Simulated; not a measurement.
CuO (Tenorite):

```
Cu O
1.0
     2.34185   -1.71130    0.00000
     2.34185    1.71130    0.00000
    -0.85003    0.00000    5.05787
Cu O
2 2
Direct
  0.50000 0.00000 0.50000
  0.00000 0.50000 0.00000
  0.41840 0.58160 0.75000
  0.58160 0.41840 0.25000
```

| Property | Result |
| --- | --- |
| Program | unnamed code |
| Task | relaxation of cell and atoms |
| Functional | r2SCAN |
| Potentials or basis | built-in PAW |
| Cutoff | 500 eV (not typed: the program's choice for these potentials) |
| k mesh | 10 × 10 × 5 |
| Occupations | fermi-dirac, width 0.05 eV |
| Spin | no spin polarisation |
| Hubbard terms | Cu d U = 1 eV |

At the start: volume 10.13 Å³/atom.

Question: How do energy, volume and symmetry change on relaxing?

Answer: It ends after 15 steps and the volume is 10.76 Å³/atom (+6.1 %); space group P4_2/mmc (No. 131, to 0.05 Å).

Step by step:
| step | energy change (eV) | largest force (eV/Å) | volume (Å³) |
| --- | --- | --- | --- |
| 1 | 0.0000 | 0.2608 | 40.54 |
| 2 | -0.0126 | 0.2188 | 40.78 |
| 3 | -0.0479 | 0.0768 | 41.19 |
| 4 | -0.0580 | 0.0136 | 43.08 |
| 5 | -0.0749 | 0.0582 | 42.84 |
| 6 | -0.0826 | 0.0022 | 42.82 |
| 7 | -0.0832 | 0.0021 | 42.84 |
| 8 | -0.0834 | 0.0010 | 42.85 |
| 9 | -0.0834 | 0.0004 | 42.86 |
| 10 | -0.0922 | 0.0001 | 42.86 |
| 11 | -0.0919 | 0.0530 | 43.48 |
| 12 | -0.0952 | 0.0002 | 43.03 |
| 13 | -0.0952 | 0.0002 | 43.03 |
| 14 | -0.0952 | 0.0003 | 43.03 |
| 15 | -0.0954 | 0.0002 | 43.03 |

Final structure:
```
Cu O
1.0
     2.04620   -2.04400    0.15888
     2.04620    2.04400    0.15888
    -0.39956    0.00000    5.11297
Cu O
2 2
Direct
  0.50000 0.00000 0.50000
  0.00000 0.50000 0.00000
  0.49987 0.50013 0.75000
  0.50013 0.49987 0.25000
```

Caveat: the plane-wave basis is chosen anew once the cell has moved, so the energies of steps on either side of that aren't comparable; the run has no spin polarisation; U without spin polarisation on a metal has little footing; the PAW data sets come from PBE, with cores solved anew for the run's functional, which leaves a small shift of forces and pressure.

The r2SCAN+U cell relaxation behind this (4 atoms in its input) needed 3.5 min (wall time) on 2 threads of Arm Neoverse V2, with a peak memory of 0.69 GiB. The command was `dft run input.yaml --threads 2 --pin off --max-ram 5632MiB --backend cpu --events-out ev --progress --plain --runs-dir out`. The host was shared, so the time is rough. The program was a development build.
